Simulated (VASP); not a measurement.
# NbPO5 (P4/nmm) in VASP: electric field gradients with PBE

Aim: the electric field gradients of NbPO5 with PBE.

All numbers are computed with VASP 6.6.1; they aren't measurements. Logs are shortened: lines on timing, memory, paths and dates and some standing lists are left out, and cuts for length are marked.

## (1) The cell of the first run

It takes space group P4/nmm (No. 129, tetragonal). The conventional cell has a = 6.404 Å, b = 6.404 Å, c = 4.122 Å, α = 90.00°, β = 90.00°, γ = 90.00°. Nb (site symmetry 4mm) has 6 O at 1.75 to 2.38 Å within 2.4 Å. P (site symmetry -4m2) has 4 O at 1.52 Å within 2.0 Å. O (site symmetry 4mm) has 2 Nb at 1.75 to 2.38 Å within 2.4 Å. Within 2.0 Å of O (site symmetry m) lie 1 P at 1.52 Å and 1 Nb at 1.98 Å.

## (2) Electric field gradients, PBE

Input file INCAR:

```
ALGO = Fast ; EDIFF = 1E-8
ENCUT = 520 ; GGA = PE
ISIF = 2 ; ISMEAR = -1
LASPH = True ; LCHARG = False
LEFG = True ; LREAL = False
LWAVE = False ; NBANDS = 61
NELM = 100 ; PREC = Accurate
SIGMA = 0.02
```

Input file KPOINTS:

```
k-points
0
Gamma
  4 4 6
```

Input file POSCAR:

```
NbPO5
1.0
    6.4043000000      0.0000000000      0.0000000000
    0.0000000000      6.4043000000      0.0000000000
    0.0000000000      0.0000000000      4.1217000000
Nb P O
2 2 10
Direct
    0.5000000000      0.0000000000      0.7813000000
    0.0000000000      0.5000000000      0.2187000000
    0.5000000000      0.5000000000      0.5000000000
    0.0000000000      0.0000000000      0.5000000000
    0.5000000000      0.0000000000      0.2049000000
    0.0000000000      0.5000000000      0.7951000000
    0.0000000000      0.1944000000      0.2875000000
    0.3056000000      0.5000000000      0.2875000000
    0.0000000000      0.8056000000      0.2875000000
    0.6944000000      0.5000000000      0.2875000000
    0.5000000000      0.3056000000      0.7125000000
    0.8056000000      0.0000000000      0.7125000000
    0.5000000000      0.6944000000      0.7125000000
    0.1944000000      0.0000000000      0.7125000000
```

Potentials or basis: VASP PAW PBE potentials, release 64 (Nb_sv, P, O).

On the command line:

```sh
$ cat potpaw_PBE.64/Nb_sv/POTCAR potpaw_PBE.64/P/POTCAR potpaw_PBE.64/O/POTCAR > POTCAR
$ mpirun -np 1 vasp_std > vasp.out
```

OUTCAR:

```text
EDIFF = 1E-8
   ENCUT = 520
   GGA = PE
   ISIF = 2
   ISMEAR = -1
   LASPH = True
   LREAL = False
   NELM = 100
   PREC = Accurate

 ion  position               nearest neighbor table
   1  0.500  0.000  0.781-   5 1.75  11 1.98  12 1.98  13 1.98  14 1.98   5 2.38
   2  0.000  0.500  0.219-   6 1.75   7 1.98   8 1.98   9 1.98  10 1.98   6 2.38
   3  0.500  0.500  0.500-   8 1.52  10 1.52  11 1.52  13 1.52
   4  0.000  0.000  0.500-   7 1.52   9 1.52  12 1.52  14 1.52
   5  0.500  0.000  0.205-   1 1.75   1 2.38
   6  0.000  0.500  0.795-   2 1.75   2 2.38
   7  0.000  0.194  0.288-   4 1.52   2 1.98
   8  0.306  0.500  0.288-   3 1.52   2 1.98
   9  0.000  0.806  0.288-   4 1.52   2 1.98
  10  0.694  0.500  0.288-   3 1.52   2 1.98
  11  0.500  0.306  0.712-   3 1.52   1 1.98
  12  0.806  0.000  0.712-   4 1.52   1 1.98
  13  0.500  0.694  0.712-   3 1.52   1 1.98
  14  0.194  0.000  0.712-   4 1.52   1 1.98

  LATTYP: Found a simple tetragonal cell.
 ALAT       =     6.4043000000
 C/A-ratio  =     0.6435832175

  Lattice vectors:

 A1 = (   6.4043000000,   0.0000000000,   0.0000000000)
 A2 = (   0.0000000000,   6.4043000000,   0.0000000000)
 A3 = (   0.0000000000,   0.0000000000,   4.1217000000)

Analysis of symmetry for initial positions (statically):
=====================================================================
 Subroutine PRICEL returns:
 Original cell was already a primitive cell.

 Routine SETGRP: Setting up the symmetry group for a
 simple tetragonal supercell.

 Subroutine GETGRP returns: Found 16 space group operations
 (whereof  8 operations were pure point group operations)
 out of a pool of 16 trial point group operations.

The static configuration has the point symmetry D_2d.
 The point group associated with its full space group is D_4h.

Analysis of symmetry for dynamics (positions and initial velocities):
=====================================================================
 Subroutine PRICEL returns:
 Original cell was already a primitive cell.

 Routine SETGRP: Setting up the symmetry group for a
 simple tetragonal supercell.

 Subroutine GETGRP returns: Found 16 space group operations
 (whereof  8 operations were pure point group operations)
 out of a pool of 16 trial point group operations.

The dynamic configuration has the point symmetry D_2d.
 The point group associated with its full space group is D_4h.

 Subroutine INISYM returns: Found 16 space group operations
 (whereof  8 operations are pure point group operations),
 and found     1 'primitive' translations

----------------------------------------------------------------------------------------

                                     Primitive cell

  volume of cell :     169.0518

  direct lattice vectors                    reciprocal lattice vectors
     6.404300000  0.000000000  0.000000000     0.156145090  0.000000000  0.000000000
     0.000000000  6.404300000  0.000000000     0.000000000  0.156145090  0.000000000
     0.000000000  0.000000000  4.121700000     0.000000000  0.000000000  0.242618337

  length of vectors
     6.404300000  6.404300000  4.121700000     0.156145090  0.156145090  0.242618337

  position of ions in fractional coordinates (direct lattice)
     0.500000000  0.000000000  0.781300000
     0.000000000  0.500000000  0.218700000
     0.500000000  0.500000000  0.500000000
     0.000000000  0.000000000  0.500000000
     0.500000000  0.000000000  0.204900000
     0.000000000  0.500000000  0.795100000
     0.000000000  0.194400000  0.287500000
     0.305600000  0.500000000  0.287500000
     0.000000000  0.805600000  0.287500000
     0.694400000  0.500000000  0.287500000
     0.500000000  0.305600000  0.712500000
     0.805600000  0.000000000  0.712500000
     0.500000000  0.694400000  0.712500000
     0.194400000  0.000000000  0.712500000

  ion indices of the primitive-cell ions
   primitive index   ion index
                 1           1
                 2           2
                 3           3
                 4           4
                 5           5
                 6           6
                 7           7
                 8           8
                 9           9
                10          10
                11          11
[... 76 lines left out ...]
   EDIFFG = 0.1E-06   stopping-criterion for IOM
   NSW    =      0    number of steps for IOM
   IBRION =     -1    ionic relax: 0-MD 1-quasi-New 2-CG
   NFREE  =      0    steps in history (QN), initial steepest desc. (CG)
   ISIF   =      2    stress and relaxation
   ISYM   =      2    0-nonsym 1-usesym 2-fastsym
   POTIM  = 0.5000    time-step for ionic-motion
   TEBEG  =    0.0;   TEEND  =   0.0 temperature during run
   PSTRESS=    0.0 pullay stress
   NELECT =      96.0000    total number of electrons
   NUPDOWN=      -1.0000    fix difference up-down
   EMIN   =  10.00;   EMAX   =-10.00  energy-range for DOS
   EFERMI =   0.00;   METHOD = LEGACY
   ISMEAR =    -1;   SIGMA  =   0.02  broadening in eV -4-tet -1-fermi 0-gaus
   EFERMI_NEDOS =   21; number of points for ismear=-14 and -15
   IALGO  =     68    algorithm
   IMIX   =      4    mixing-type and parameters
     AMIX     =   0.40;   BMIX     =  1.00
     AMIX_MAG =   1.60;   BMIX_MAG =  1.00
  volume/ion in A,a.u.               =      12.08        81.49
  Fermi-wavevector in a.u.,A,eV,Ry     =   1.355685  2.561872 25.005886  1.837881
  Thomas-Fermi vector in A             =   2.482751
   LORBIT       =      0    0 simple, 1 ext, 2 COOP (PROOUT), +10 PAW based schemes
   GGA     = PE    functional components
   LHFCALC =     F    Hartree Fock is set to
   AEXX    =    0.0000 exact exchange contribution
   IVDW    =     0    specifies the selected vdW correction
   LEPSILON=     F    determine dielectric tensor
   LRPA    =     F    only Hartree local field effects (RPA)
 non-spin polarized calculation
 RMM-DIIS sequential band-by-band and
  energy-cutoff  :      520.00
  volume of cell :      169.05
 maximum number of plane-waves:      4568
 NGX is ok and might be reduce to    48
   NGX = 23   NGY = 23   NGZ = 15

 number of electron      95.9999950 magnetization

 Free energy of the ion-electron system (eV)
  ---------------------------------------------------
  ext. energy  EPLUGINS =         0.00000000
  ---------------------------------------------------
  free energy    TOTEN  =      -115.59523647 eV

  energy without entropy =     -115.59523647  energy(sigma->0) =     -115.59523647

 E-fermi :   3.1656     XC(G=0): -10.1336

 val. band max:        2.6850965978   @ k =   0.0000   0.0000   0.0000
 cond. band min:       6.0539865714   @ k =   0.5000   0.5000   0.0000
 fundamental gap:      3.3688899735
 Fermi energy:         3.1656040770

 k-point     1 :       0.0000    0.0000    0.0000
  band No.  band energies     occupation
      1     -51.9608      2.00000
      2     -51.9606      2.00000
      3     -28.2429      2.00000
      4     -28.2419      2.00000
      5     -28.1507      2.00000
      6     -28.1507      2.00000
[... 1501 lines left out ...]
     59      13.2813      0.00000
     60      13.2949      0.00000
 [bands above 60 left out]

------------------------ aborting loop because EDIFF is reached ----------------------------------------

  FORCE on cell =-STRESS in cart. coord.  units (eV):
  Direction    XX          YY          ZZ          XY          YZ          ZX
  --------------------------------------------------------------------------------------
  -------------------------------------------------------------------------------------
  Total        7.9099910      7.9099910      8.3005470      0.0000000      0.0000000      0.0000000
  in kB       74.9664347     74.9664347     78.6679042      0.0000000      0.0000000      0.0000000
  external PRESSURE =      76.2002579 kB  Pullay stress =       0.0000000 kB

 VOLUME and BASIS-vectors are now :
 -----------------------------------------------------------------------------
  energy-cutoff  :      520.00
  volume of cell :      169.05
      direct lattice vectors                 reciprocal lattice vectors
     6.404300000  0.000000000  0.000000000     0.156145090  0.000000000  0.000000000
     0.000000000  6.404300000  0.000000000     0.000000000  0.156145090  0.000000000
     0.000000000  0.000000000  4.121700000     0.000000000  0.000000000  0.242618337

 POSITION                                       TOTAL-FORCE (eV/Angst)
 -----------------------------------------------------------------------------------
      3.20215      0.00000      3.22028         0.000000      0.000000     -0.516417
      0.00000      3.20215      0.90142         0.000000     -0.000000      0.516417
      3.20215      3.20215      2.06085         0.000000      0.000000      0.000000
      0.00000      0.00000      2.06085         0.000000     -0.000000      0.000000
      3.20215      0.00000      0.84454         0.000000      0.000000      0.736342
      0.00000      3.20215      3.27716         0.000000      0.000000     -0.736342
      0.00000      1.24500      1.18499         0.000000      0.322460     -0.381088
      1.95715      3.20215      1.18499        -0.322460      0.000000     -0.381088
      0.00000      5.15930      1.18499         0.000000     -0.322460     -0.381088
      4.44715      3.20215      1.18499         0.322460      0.000000     -0.381088
      3.20215      1.95715      2.93671         0.000000     -0.322460      0.381088
      5.15930      0.00000      2.93671        -0.322460      0.000000      0.381088
      3.20215      4.44715      2.93671         0.000000      0.322460      0.381088
      1.24500      0.00000      2.93671         0.322460      0.000000      0.381088
 -----------------------------------------------------------------------------------
    total drift:                                0.000000      0.000000      0.000000

  FREE ENERGIE OF THE ION-ELECTRON SYSTEM (eV)
  ---------------------------------------------------
  free  energy   TOTEN  =      -115.5952364739 eV

  energy  without entropy=     -115.5952364739  energy(sigma->0) =     -115.59523647

 Electric field gradients (V/A^2)
---------------------------------------------------------------------
 ion       V_xx      V_yy      V_zz      V_xy      V_xz      V_yz
---------------------------------------------------------------------
   1     -14.226   -14.226    28.452    -0.000     0.000    -0.000
   2     -14.226   -14.226    28.452     0.000    -0.000    -0.000
   3      -6.433    -6.433    12.865     0.000     0.000     0.000
   4      -6.433    -6.433    12.865     0.000    -0.000     0.000
   5       4.646     4.646    -9.292    -0.000     0.000     0.000
   6       4.646     4.646    -9.292    -0.000     0.000     0.000
   7     -46.479    63.811   -17.332     0.000     0.000   -55.518
   8      63.811   -46.479   -17.332     0.000    55.518     0.000
   9     -46.479    63.811   -17.332    -0.000    -0.000    55.518
  10      63.811   -46.479   -17.332    -0.000   -55.518     0.000
  11     -46.479    63.811   -17.332    -0.000    -0.000   -55.518
  12      63.811   -46.479   -17.332    -0.000   -55.518    -0.000
  13     -46.479    63.811   -17.332    -0.000    -0.000    55.518
  14      63.811   -46.479   -17.332    -0.000    55.518     0.000
---------------------------------------------------------------------

 Electric field gradients after diagonalization (V/A^2)
 (convention: |V_zz| > |V_xx| > |V_yy|)
----------------------------------------------------------------------
 ion       V_xx      V_yy      V_zz     asymmetry (V_yy - V_xx)/ V_zz
----------------------------------------------------------------------
   1     -14.226   -14.226    28.452       0.000
   2     -14.226   -14.226    28.452       0.000
   3      -6.433    -6.433    12.865       0.000
   4      -6.433    -6.433    12.865       0.000
   5       4.646     4.646    -9.292       0.000
   6       4.646     4.646    -9.292       0.000
   7     -46.479   -45.523    92.002       0.010
   8     -46.479   -45.523    92.002       0.010
   9     -46.479   -45.523    92.002       0.010
  10     -46.479   -45.523    92.002       0.010
  11     -46.479   -45.523    92.002       0.010
  12     -46.479   -45.523    92.002       0.010
  13     -46.479   -45.523    92.002       0.010
  14     -46.479   -45.523    92.002       0.010
----------------------------------------------------------------------

           NMR quadrupolar parameters

 Cq : quadrupolar parameter    Cq=e*Q*V_zz/h
 eta: asymmetry parameters     (V_yy - V_xx)/ V_zz
 Q  : nuclear electric quadrupole moment in mb (millibarn)
----------------------------------------------------------------------
 ion       Cq(MHz)       eta       Q (mb)
----------------------------------------------------------------------
   1       0.069       0.000       1.000
   2       0.069       0.000       1.000
   3       0.031       0.000       1.000
   4       0.031       0.000       1.000
   5      -0.022       0.000       1.000
   6      -0.022       0.000       1.000
   7       0.222       0.010       1.000
   8       0.222       0.010       1.000
   9       0.222       0.010       1.000
  10       0.222       0.010       1.000
  11       0.222       0.010       1.000
  12       0.222       0.010       1.000
  13       0.222       0.010       1.000
  14       0.222       0.010       1.000
----------------------------------------------------------------------
```

Wall time 11 min (1 thread of Intel Xeon Platinum 8375C at 2.90GHz (Ice Lake), shared host); peak memory 0.37 GiB.

Results:

```
Free energy                             : -115.5952 eV
Pressure                                : 7.6 GPa
Largest force                           : 0.736 eV/Å
Band gap on the k mesh                  : 3.37 eV (least direct gap 3.65 eV)
Largest electric field gradient by atom : Nb +28.5; P +12.9; O -9.3, +92.0 (each value once) V/Å²
```

Forces in eV/Å, atoms in the order of the input:
```
Nb   0.000  0.000 -0.516
Nb   0.000  0.000  0.516
P    0.000  0.000  0.000
P    0.000  0.000  0.000
O    0.000  0.000  0.736
O    0.000  0.000 -0.736
O    0.000  0.322 -0.381
O   -0.322  0.000 -0.381
O    0.000 -0.322 -0.381
O    0.322  0.000 -0.381
O    0.000 -0.322  0.381
O   -0.322  0.000  0.381
O    0.000  0.322  0.381
O    0.322  0.000  0.381
```

Stress tensor (GPa, compression positive):
```
7.50 0.00 0.00
0.00 7.50 0.00
0.00 0.00 7.87
```

Electric field gradients, principal values (V/Å²):
```
atom    least   middle  greatest (by size)
1 Nb  -14.226  -14.226              28.452
2 Nb  -14.226  -14.226              28.452
 3 P   -6.433   -6.433              12.865
 4 P   -6.433   -6.433              12.865
 5 O    4.646    4.646              -9.292
 6 O    4.646    4.646              -9.292
 7 O  -45.523  -46.479              92.002
 8 O  -45.523  -46.479              92.002
 9 O  -45.523  -46.479              92.002
10 O  -45.523  -46.479              92.002
11 O  -45.523  -46.479              92.002
12 O  -45.523  -46.479              92.002
13 O  -45.523  -46.479              92.002
14 O  -45.523  -46.479              92.002
```

Caveat: the cell stands under pressure; without QUAD_EFG the Cq values of the log hold for a quadrupole moment of 1 mb, not for the nuclei. A k mesh can miss the band edges.
